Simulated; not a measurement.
Crystal: SiS2.

```xyz
6
Lattice="-2.7796 2.7796 4.3370 2.7796 -2.7796 4.3370 2.7796 2.7796 -4.3370" Properties=species:S:1:pos:R:3 pbc="T T T"
S     1.3898    1.5732    3.2527
S     1.5732   -1.3898    5.4212
S     1.2064    4.1694    1.0842
S     1.3898    1.2064   -1.0842
Si    0.0000    0.0000    0.0000
Si    0.0000    2.7796    2.1685
```

The cell comes from a database or a generator and needn't be the stable form of this composition.

- Program: an electronic-structure code
- Task: single point
- Functional: PBE
- Potentials or basis: built-in PAW
- Cutoff: 420 eV (not typed: the program's choice for these potentials)
- k mesh: 7 × 7 × 7
- Occupations: fermi-dirac, width 0.05 eV
- Spin: no spin polarisation

On this cell: pressure 2.1 GPa; largest force 0.248 eV/Å; band gap on the k mesh 3.24 eV, indirect (least direct gap 3.35 eV).

The same run follows on a disturbed copy (atoms moved at random, drawn with an rms of 0.05 Å):

```
S Si
1.0
    -2.77961    2.77961    4.33698
     2.77961   -2.77961    4.33698
     2.77961    2.77961   -4.33698
S Si
4 2
Direct
  0.65779 0.62288 0.53170
  0.36584 0.90705 0.03874
  0.87224 0.34217 0.96869
  0.07892 0.12010 0.45324
  0.00486 0.99787 0.00203
  0.74114 0.25111 0.49083
```

What changes?

The energy moves by +21.2 meV/atom; pressure 3.6 GPa; largest force 1.564 eV/Å; band gap on the k mesh 3.25 eV, indirect (least direct gap 3.38 eV).

Forces in eV/Å, atoms in the order of the input:
```
S    0.340 -0.606  0.262
S   -1.211  0.646  0.585
S   -0.350 -0.187  0.185
S    0.328  0.720 -0.316
Si   0.630 -1.404 -0.277
Si   0.264  0.831 -0.439
```

Stress tensor (GPa, compression positive):
```
 3.85 -1.23 -0.68
-1.23  4.11  1.12
-0.68  1.12  2.81
```

Caveats: odd divisions of the mesh miss points on the zone boundary, where band edges often lie, so the gap on the mesh can be too wide.

A k mesh can miss the band edges.

Time and hardware: of two timed runs behind this (PBE single point; inputs of 6 atoms), the shorter took 5.5 s of wall time and the longer 32 s, on 2 threads of Arm Neoverse V1. Launch command: `dft run input.yaml --threads 2 --pin off --max-ram 5120MiB --backend cpu --events-out ev --progress --plain --runs-dir out`. The hosts were shared, so the times are rough. The program was a development build.
